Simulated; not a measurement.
# Band table of Sn2Pt

```yaml
crystal:
  lattice:
    - [0.00000, 2.63207, 2.63207]
    - [2.63207, 0.00000, 2.63207]
    - [2.63207, 2.63207, 0.00000]
  atoms:
    - { symbol: Sn, position: [0.25000, 0.25000, 0.25000] }
    - { symbol: Sn, position: [0.75000, 0.75000, 0.75000] }
    - { symbol: Pt, position: [0.00000, 0.00000, 0.00000] }
```

The base volume is that of a database entry, so it needn't be at zero pressure; the structure needn't be the stable phase, at rest or compressed.

All numbers are PBE results (scalar-relativistic) from the program, with a Γ-centred 10×10×10 k mesh, Fermi–Dirac smearing of 0.05 eV, no spin polarisation. Methods: LAPW: all electrons, basis error target 1 meV/atom.

This run: volume at 0.55 of the series' base cell.

Spin–orbit coupling is left out, which matters for the heavy atoms. The structure type is held throughout; the real material can change phase at far lower pressure.

Path points, in fractions of the reciprocal vectors: Γ (0.000, 0.000, 0.000), X (0.500, 0.000, 0.500), U (0.625, 0.250, 0.625), K (0.375, 0.375, 0.750), L (0.500, 0.500, 0.500), W (0.500, 0.250, 0.750). The distance column jumps between branches of the path. Levels in eV from the Fermi level; bands 42 to 64, counted from the lowest band of the run. The gap is zero, the pressure 311.9 GPa.

```
# k(1/Å) point b42 b43 b44 b45 b46 b47 b48 b49 b50 b51 b52 b53 b54 b55 b56 b57 b58 b59 b60 b61 b62 b63 b64
0.000 Γ -25.32 -24.60 -24.60 -24.60 -23.93 -23.93 -19.72 -11.49 -11.49 -11.49 -8.26 -8.26 -0.46 2.22 2.22 2.22 3.45 3.45 3.45 3.68 3.79 3.79 3.79
0.199 - -25.31 -24.61 -24.61 -24.60 -24.03 -23.93 -19.53 -11.62 -11.42 -11.42 -8.41 -8.29 -0.21 1.19 1.19 1.56 2.40 2.69 2.69 3.75 5.14 5.81 5.81
0.398 - -25.28 -24.65 -24.65 -24.59 -24.31 -23.94 -18.94 -11.93 -11.21 -11.21 -8.83 -8.38 -0.98 -0.98 -0.05 0.31 0.95 3.50 3.50 4.75 7.39 7.83 7.83
0.597 - -25.23 -24.74 -24.70 -24.70 -24.51 -23.94 -17.99 -12.30 -10.82 -10.82 -9.47 -8.51 -3.05 -3.05 -2.69 0.72 0.76 4.83 4.83 6.52 9.50 9.50 10.09
0.796 - -25.14 -25.09 -24.77 -24.77 -24.50 -23.95 -16.69 -12.61 -10.34 -10.20 -10.20 -8.63 -5.01 -4.94 -4.94 0.79 1.04 6.56 6.56 8.78 10.39 10.72 10.72
0.995 - -25.11 -24.94 -24.83 -24.83 -24.48 -23.96 -15.12 -12.81 -11.58 -9.35 -9.35 -8.73 -6.57 -6.57 -6.56 0.96 1.18 8.57 8.57 10.05 10.99 11.33 11.33
1.194 X -25.08 -24.86 -24.86 -24.86 -24.47 -23.96 -13.76 -12.87 -12.84 -8.76 -8.59 -8.59 -7.60 -7.60 -7.08 1.04 1.22 9.93 10.31 10.31 10.82 10.82 11.67
1.264 - -25.08 -24.87 -24.86 -24.86 -24.47 -23.97 -13.73 -12.88 -12.84 -8.83 -8.60 -8.57 -7.84 -7.49 -6.90 1.08 1.27 9.58 10.32 10.33 10.49 11.19 11.31
1.334 - -25.07 -24.89 -24.87 -24.84 -24.49 -24.00 -13.65 -12.90 -12.86 -8.98 -8.62 -8.49 -8.27 -7.22 -6.67 1.11 1.50 8.99 9.83 10.37 10.40 10.64 11.81
1.405 - -25.06 -24.92 -24.88 -24.82 -24.51 -24.05 -13.54 -12.94 -12.89 -9.15 -8.71 -8.65 -8.37 -6.85 -6.51 1.10 1.92 8.38 9.10 9.93 10.45 10.52 12.36
1.475 - -25.03 -24.97 -24.90 -24.79 -24.54 -24.11 -13.45 -12.94 -12.93 -9.30 -9.12 -8.70 -8.19 -6.43 -6.42 1.08 2.49 7.78 8.36 9.25 10.55 10.66 11.85
1.545 - -25.02 -25.00 -24.92 -24.75 -24.58 -24.20 -13.51 -12.97 -12.84 -9.45 -9.43 -8.77 -7.98 -6.44 -5.94 1.05 3.17 7.21 7.63 8.62 10.69 10.75 11.40
1.616 U -25.01 -24.97 -24.95 -24.71 -24.62 -24.30 -13.73 -13.01 -12.63 -9.65 -9.52 -8.85 -7.71 -6.50 -5.43 1.00 3.93 6.67 6.93 8.06 10.46 10.85 11.35
2.346 K -25.01 -24.97 -24.95 -24.71 -24.62 -24.30 -13.73 -13.01 -12.63 -9.65 -9.52 -8.85 -7.71 -6.50 -5.43 1.00 3.93 6.67 6.93 8.06 10.46 10.85 11.35
2.557 - -25.03 -24.92 -24.88 -24.75 -24.65 -24.55 -14.95 -13.09 -11.97 -9.61 -9.31 -9.20 -6.88 -6.66 -3.71 0.83 5.04 5.28 6.03 7.13 8.65 11.48 11.55
2.768 - -25.02 -25.02 -25.00 -24.80 -24.68 -24.38 -16.45 -13.01 -11.54 -9.70 -9.45 -8.36 -6.76 -5.24 -1.85 0.68 3.49 4.30 5.65 6.78 8.88 8.97 12.51
2.979 - -25.15 -24.83 -24.79 -24.60 -24.57 -24.20 -17.81 -12.72 -11.31 -10.30 -9.12 -8.37 -4.84 -3.51 0.04 0.72 2.26 3.73 5.07 5.17 6.21 10.21 11.14
3.190 - -25.25 -24.69 -24.68 -24.58 -24.26 -24.06 -18.85 -12.23 -11.30 -10.89 -8.72 -8.42 -2.20 -1.57 1.11 1.30 1.72 3.50 3.73 4.04 4.76 8.62 8.62
3.401 - -25.31 -24.62 -24.62 -24.59 -24.02 -23.96 -19.50 -11.72 -11.42 -11.33 -8.39 -8.32 -0.30 0.59 1.32 1.91 2.42 2.80 3.40 3.45 4.19 6.07 6.14
3.612 Γ -25.32 -24.60 -24.60 -24.60 -23.93 -23.93 -19.72 -11.49 -11.49 -11.49 -8.26 -8.26 -0.46 2.22 2.22 2.22 3.45 3.45 3.45 3.68 3.79 3.79 3.79
3.785 - -25.31 -24.61 -24.61 -24.59 -23.97 -23.97 -19.58 -11.67 -11.40 -11.40 -8.32 -8.32 -0.35 0.94 2.20 2.20 2.23 2.60 2.60 4.14 4.62 4.62 6.01
3.957 - -25.28 -24.65 -24.65 -24.59 -24.09 -24.09 -19.14 -12.12 -11.17 -11.17 -8.48 -8.48 -1.85 0.27 1.16 1.16 2.16 2.73 2.73 4.88 5.47 5.47 8.40
4.129 - -25.24 -24.70 -24.70 -24.64 -24.27 -24.27 -18.45 -12.69 -10.87 -10.87 -8.60 -8.60 -4.15 -0.06 -0.06 0.01 3.08 3.11 3.11 5.65 6.29 6.29 10.87
4.302 - -25.19 -24.77 -24.77 -24.75 -24.49 -24.49 -17.57 -13.25 -10.65 -10.65 -8.58 -8.58 -6.18 -1.16 -1.16 -0.32 3.44 3.44 4.01 6.89 7.13 7.13 13.15
4.474 - -25.14 -24.89 -24.84 -24.84 -24.74 -24.74 -16.70 -13.73 -10.56 -10.56 -8.42 -8.42 -7.64 -1.95 -1.95 -0.55 3.64 3.64 4.43 7.93 7.93 8.84 12.91
4.646 L -25.06 -24.98 -24.98 -24.98 -24.85 -24.85 -16.28 -13.97 -10.54 -10.54 -8.32 -8.32 -8.19 -2.25 -2.25 -0.63 3.70 3.70 4.53 8.31 8.31 10.43 12.66
4.787 - -25.10 -24.94 -24.88 -24.88 -24.85 -24.85 -16.15 -13.93 -10.64 -10.49 -8.39 -8.31 -8.24 -2.72 -2.46 -0.47 3.82 3.96 4.88 8.19 8.39 9.97 12.51
4.927 - -25.08 -24.88 -24.87 -24.85 -24.76 -24.75 -15.78 -13.79 -10.89 -10.35 -8.70 -8.27 -8.27 -3.80 -3.05 0.04 3.90 4.64 5.67 8.18 8.21 9.62 12.15
5.068 - -25.04 -24.90 -24.88 -24.78 -24.65 -24.65 -15.20 -13.59 -11.23 -10.22 -9.13 -8.28 -8.19 -5.03 -3.83 0.85 3.91 5.58 5.96 7.30 9.09 10.11 11.79
5.209 - -25.01 -24.93 -24.89 -24.72 -24.57 -24.56 -14.45 -13.35 -11.57 -10.52 -9.21 -8.29 -8.07 -6.19 -4.61 1.83 3.92 5.82 6.07 6.90 10.44 10.87 11.60
5.349 - -24.98 -24.96 -24.90 -24.68 -24.51 -24.51 -13.61 -13.14 -11.83 -11.28 -8.82 -8.27 -7.92 -7.18 -5.20 2.89 3.91 5.05 5.65 8.11 10.97 11.55 11.97
5.490 W -24.97 -24.97 -24.91 -24.66 -24.50 -24.50 -13.05 -13.05 -11.95 -11.84 -8.52 -8.10 -7.84 -7.84 -5.44 3.91 3.91 4.03 5.59 8.98 10.98 10.98 11.89
5.590 - -25.00 -24.93 -24.93 -24.64 -24.61 -24.37 -13.04 -13.03 -12.43 -11.29 -8.52 -8.10 -8.00 -7.71 -5.49 3.09 3.51 4.86 6.22 9.05 10.82 11.12 11.54
5.689 - -25.03 -24.97 -24.91 -24.70 -24.60 -24.24 -13.02 -12.98 -12.89 -10.65 -8.54 -8.17 -8.09 -7.63 -5.65 2.40 2.70 5.90 7.34 9.26 10.66 11.13 11.24
5.789 - -25.01 -25.00 -24.89 -24.77 -24.55 -24.13 -13.26 -12.97 -12.93 -9.99 -8.55 -8.33 -8.08 -7.59 -5.92 1.88 2.00 7.02 8.57 9.59 10.52 10.79 11.32
5.888 - -25.05 -24.92 -24.87 -24.82 -24.51 -24.04 -13.53 -12.93 -12.89 -9.37 -8.57 -8.47 -8.01 -7.58 -6.29 1.47 1.51 8.17 9.82 10.03 10.41 10.53 11.31
5.987 - -25.08 -24.88 -24.86 -24.85 -24.48 -23.98 -13.70 -12.89 -12.85 -8.92 -8.59 -8.56 -7.83 -7.59 -6.75 1.15 1.29 9.27 10.33 10.36 10.52 11.00 11.12
6.087 X -25.08 -24.86 -24.86 -24.86 -24.47 -23.96 -13.76 -12.87 -12.84 -8.76 -8.59 -8.59 -7.60 -7.60 -7.08 1.04 1.22 9.93 10.31 10.31 10.82 10.82 11.67
```

The run behind this (3 atoms in its input) took 95 s of wall time on one thread of Arm Neoverse V1, with a peak memory of 0.64 GiB. The command was `dft run input.yaml --threads 1 --pin off --max-ram 3072MiB --backend cpu --events-out ev --progress --plain --runs-dir out`. The host was shared, and the program was a development build.
